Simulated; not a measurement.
The cell is COD entry 9009105, as deposited and not checked against the literature; nothing was relaxed. Its inner coordinates are ideal values, not refined ones.

GeI$_{2}$: DFT, PBE, PAW with the program's default frozen-core files, scalar-relativistic.

```yaml
crystal:
  lattice:
    - [4.1299978706, 0.0, 0.0]
    - [-2.0649989353, 3.5766830735, 0.0]
    - [0.0, 0.0, 6.79]
  atoms:
    - { symbol: Ge, position: [0.0, 0.0, 0.0] }
    - { symbol: I, position: [0.3333333333, 0.6666666667, 0.25] }
    - { symbol: I, position: [0.6666666667, 0.3333333333, 0.75] }
kpoints:
  mp_grid: { grid: [8, 8, 5] }
  band_path:
    path:
      - [0.0, 0.0, 0.0]
      - [0.5, 0.0, 0.0]
      - [0.3333333333, 0.3333333333, 0.0]
      - [0.0, 0.0, 0.0]
      - [0.0, 0.0, 0.5]
      - [0.5, 0.0, 0.5]
      - [0.3333333333, 0.3333333333, 0.5]
      - [0.0, 0.0, 0.5]
      - [0.5, 0.0, 0.5]
    npoints: 8
scf:
  occupations: { method: fermi_dirac, width: 0.01 }
hamiltonian:
  xc: pbe
  pseudopotentials: { kind: paw }
output:
  forces: true
  stress: true
  eigenvalues: true
  efg: { contact_densities: true }
  populations: true
  bader: true
  dos: { projected: true, de: 0.2, e_range: [-14, 8] }
```

Output:

```
I: output.efg is read without spin–orbit coupling, which moves field gradients at and beside such atoms by some per cent and up to a factor of two; PAW files take it under magnetization.noncollinear and magnetization.spin_orbit
Engine: dft
Pseudopotentials: kind: paw
Pseudopotential: Ge, paw, valence charge 14, recommended cutoff 420 eV (normal)
Pseudopotential: I, paw, valence charge 17, recommended cutoff 420 eV (normal)
Functional definition: PBE
  parameter kappa = 0.804
  parameter beta = 0.06672455060314922
  exchange = pbe_x(kappa = kappa, mu = beta*pi^2/3)
  correlation = pbe_c(beta = beta)
Crystal: 3 atoms, lattice volume = 100.300 Å³
Basis set: ecut = 420 eV, 1967 PW (Γ), exchange–correlation on 60×60×96 points (8 copies of the dense FFT grid, shifted against one another)
Bands: 29, of which v1, the nominal top of the filled ones, is band 24 counted from 1 (23 counted from 0)
Symmetry: 12 space group operations
Space group: P-3m1 (ITA 164), of the structure as read, at distance tolerance 4.6e-5 Å
k-points: 40 of 320
Non-local potential: Ge, projectors of the file, l = 0: 2, l = 1: 2, l = 2: 3, l = 3: 1
Non-local potential: I, projectors of the file, l = 0: 2, l = 1: 2, l = 2: 2, l = 3: 2
PAW form: soft (Blöchl's): semilocal exchange-correlation on the pseudo side does not see the compensation charge
PAW one-centre angular grid: Ge, 590 points (default); XC on 64 Gauss nodes
PAW one-centre angular grid: I, 590 points (default); XC on 64 Gauss nodes
Initial density: superposition of atomic densities (neutral atoms: chi_scale 0, normalization atom), corrected by the library's trained network
Initial wavefunctions: pseudopotential atomic-orbital guess
Functional: x = pbe(κ = 0.804, μ = 0.2195149727645171), c = pbe(β = 0.06672455060314922)
SCF iter   1: F=—  HF=-19321.687005 eV  |F-HF|=—  |Δ(HF+E_count)|=         —  Δρ=9.14e-4  dr2=6.10e-4  ethr=1.77e-3  ⟨swp⟩=7.9  Hψ=5578  notcnv=0
preconditioner: auto → Resta (q_TF=auto, 2.413 Å⁻¹)  ε∞=3.7  [insulator: Δε(μ)=1.879 eV  Ē_g=9.611 eV  σ=0.010 eV  W_gap=1.00  n_scr=22 (ndim 8)  ℏωp=15.7 eV  f_vac=0.078  D(μ)=0.00/eV (n_scr^D=0)  ε∞_Penn≈3.7]
SCF iter   2: F=—  HF=-19321.685948 eV  |F-HF|=—  |Δ(HF+E_count)|=   1.06e-3  Δρ=5.05e-4  dr2=1.96e-4  ethr=1.27e-6  ⟨swp⟩=2.9  Hψ=2781  notcnv=0  defer=40
SCF iter   3: F=—  HF=-19321.686044 eV  |F-HF|=—  |Δ(HF+E_count)|=   9.63e-5  Δρ=2.78e-4  dr2=4.96e-5  ethr=4.07e-7  ⟨swp⟩=2.0  Hψ=1773  notcnv=0  defer=40
SCF iter   4: F=—  HF=-19321.686160 eV  |F-HF|=—  |Δ(HF+E_count)|=   1.16e-4  Δρ=8.00e-5  dr2=1.18e-5  ethr=1.03e-7  ⟨swp⟩=2.0  Hψ=2239  notcnv=0  defer=40
SCF iter   5: F=—  HF=-19321.686158 eV  |F-HF|=—  |Δ(HF+E_count)|=   2.43e-6  Δρ=4.42e-5  dr2=2.18e-6  ethr=2.45e-8  ⟨swp⟩=3.0  Hψ=2080  notcnv=0  defer=40
SCF iter   6: F=—  HF=-19321.686157 eV  |F-HF|=—  |Δ(HF+E_count)|=   9.15e-7  Δρ=1.00e-5  dr2=1.05e-7  ethr=4.55e-9  ⟨swp⟩=2.0  Hψ=2080  notcnv=0  defer=40
SCF iter   7: F=-19321.686157 eV  HF=-19321.686157 eV  |F-HF|=3.26e-9  |Δ(HF+E_count)|=   5.33e-8  Δρ=1.54e-6  dr2=2.78e-9  ethr=2.08e-10  ⟨swp⟩=9.8  Hψ=5027  notcnv=0
SCF 1 converged in 7 iterations: F = -19321.686157 eV  dr2 = 2.78e-9
  greatest PAW one-centre occupation: 0.999 electrons in one spin orbital (limit 2), on the I atom at site 2 (counted from 0), in its partial waves of l = 2
NSCF: frozen V_eff on 65 k-points
SCF converged after 7 iterations
Free energy (F): -19321.686157 eV
Harris-Foulkes:  -19321.686157 eV  (|F-HF|=3.26e-9)
Internal energy: -19321.686157 eV  (E = F + TS)
E sigma→0 (E₀):  -19321.686157 eV
Fermi energy:    7.655322 eV
--- Per-component energies (eV) ---
  E_band       = -906.116730
  E_kinetic    = 487.960897
  E_local      = -6636.868244  (includes V_loc(G=0)·N_el)
  E_nonlocal   = 230.363739
  E_hartree    = 3232.871344
  E_xc         = -332.038052
  E_vxc        = -321.899341  (∫ρ·V_xc dr)
  E_paw        = -11644.434670  (= ΣΔE_a)
  E_vpaw       = -1131.415651  (= ΣTr[D̂ρ^β])
  E_aug_tail   = 0.000316  (compensation charges beyond the density's cutoff)
  E_ewald      = -4659.541486
  E_smearing   = -0.000000  (= −TS)
  E_closure    = 0.000000  (closes the sum)
  Σ components = -19321.686157   (vs F -19321.686157, Δ=0.00e0)
--- Forces (eV/Å), atoms counted from 1 ---
  atom   1  Ge    -0.00000000     0.00000000     0.00000000
  atom   2  I      0.00000000    -0.00000000     0.46379399
  atom   3  I     -0.00000000     0.00000000    -0.46379399
  max |Σ_I F_I| component: 4.63e-18 eV/Å
--- Stress (GPa, compression-positive) ---
        4.092193       0.000000       0.000000
        0.000000       4.092193      -0.000000
        0.000000      -0.000000       3.960410
  P = ⅓ Tr σ = 4.0483 GPa (40.483 kbar)
--- PAW observables at the nuclei: V_zz in 10²¹ V/m², potentials from the cell's mean, atoms counted from 1 ---
  atom   1  Ge V_zz =    +0.389737   η = 0.0000   by run symmetry: allowed
            electrostatic potential = -4320.224113 V   contact ρ = 210320.644998 e/Å³
  atom   2  I  V_zz =    +0.827235   η = 0.0000   by run symmetry: allowed
            electrostatic potential = -8887.916667 V   contact ρ = 1603941.404466 e/Å³
  atom   3  I  V_zz =    +0.827235   η = 0.0000   by run symmetry: allowed
            electrostatic potential = -8887.916667 V   contact ρ = 1603941.404466 e/Å³
--- Band table (eV; the first three rows and the last of 40) ---
  k-point 0: bands = ["-37.9388", "-37.9388", "-37.9386", "-37.9383", "-37.9382", "-37.9382", "-37.9361", "-37.9361", "-37.9360", "-37.9360", "-17.6167", "-17.6167", "-17.6132", "-17.6102", "-17.6102", "-6.7567", "-5.6678", "-0.4258", "5.2798", "5.2798", "5.4314", "5.4314", "5.4607", "5.4716", "8.7895", "9.3363", "9.3363", "13.1032", "13.8670"]
  k-point 1: bands = ["-37.9387", "-37.9387", "-37.9386", "-37.9383", "-37.9383", "-37.9383", "-37.9361", "-37.9361", "-37.9360", "-37.9360", "-17.6167", "-17.6167", "-17.6131", "-17.6102", "-17.6102", "-6.7114", "-5.7469", "-0.2876", "4.6586", "5.2388", "5.2388", "5.4875", "5.4875", "6.1679", "8.7134", "9.2739", "9.2739", "13.3899", "13.5178"]
  k-point 2: bands = ["-37.9386", "-37.9386", "-37.9385", "-37.9384", "-37.9384", "-37.9384", "-37.9362", "-37.9362", "-37.9360", "-37.9360", "-17.6167", "-17.6167", "-17.6131", "-17.6102", "-17.6102", "-6.6204", "-5.8905", "-0.0443", "4.0628", "5.1976", "5.1976", "5.5539", "5.5539", "6.5810", "8.5897", "9.1760", "9.1760", "13.0529", "13.7860"]
  k-point 39: bands = ["-37.9389", "-37.9388", "-37.9387", "-37.9385", "-37.9378", "-37.9378", "-37.9357", "-37.9357", "-37.9355", "-37.9354", "-17.6195", "-17.6178", "-17.6111", "-17.6094", "-17.6084", "-5.4883", "-5.4280", "-1.2968", "2.3679", "2.6660", "3.1466", "5.0711", "5.2500", "6.3996", "9.6840", "9.9304", "10.4693", "12.9981", "13.8030"]
--- Löwdin populations: 3 sites ---
  site symbol       q [e]
     0     Ge     13.9228
     1      I     16.9848
     2      I     16.9848
  spilling = 0.002239 (of n_electrons = 48.000000)
--- Bader charges: 3 sites ---
  site symbol  charge [e]  shift [e]
     0     Ge      0.6986     0.0002
     1      I     -0.3493     0.0001
     2      I     -0.3493     0.0001
  estimated error of the sums over rays = 1.4e-4 e
```

populations.tsv:

```
# site	symbol	l	j	q
# orbitals = lowdin
# n_electrons = 48.000000
# spilling = 0.002239
0	Ge	0_4S	-	1.977207
0	Ge	1_4P	-	1.945785
0	Ge	2_3D	-	9.999849
1	I	0_5S	-	1.912062
1	I	1_5P	-	5.073640
1	I	2_4D	-	9.999131
2	I	0_5S	-	1.912062
2	I	1_5P	-	5.073640
2	I	2_4D	-	9.999131
```

bader_charges.tsv:

```
# site	symbol	x_ang	y_ang	z_ang	partial_charge_e	electrons	volume_ang3	relative_density_drop	shared_charge_e	partial_wave_shift_e
# quadrature_error_electrons = 1.4e-4
0	Ge	0.0000	0.0000	0.0000	0.69859	31.30141	18.04	-	0.69859	0.00019
1	I	0.0000	2.3845	1.6975	-0.34930	53.34930	41.12	-	-0.34930	0.00009
2	I	2.0650	1.1922	5.0925	-0.34930	53.34930	41.12	-	-0.34930	0.00009
```

Run time: the run behind this (3 atoms in its input) needed 23 s (wall time) on one thread (processor not recorded). The program was a development build.
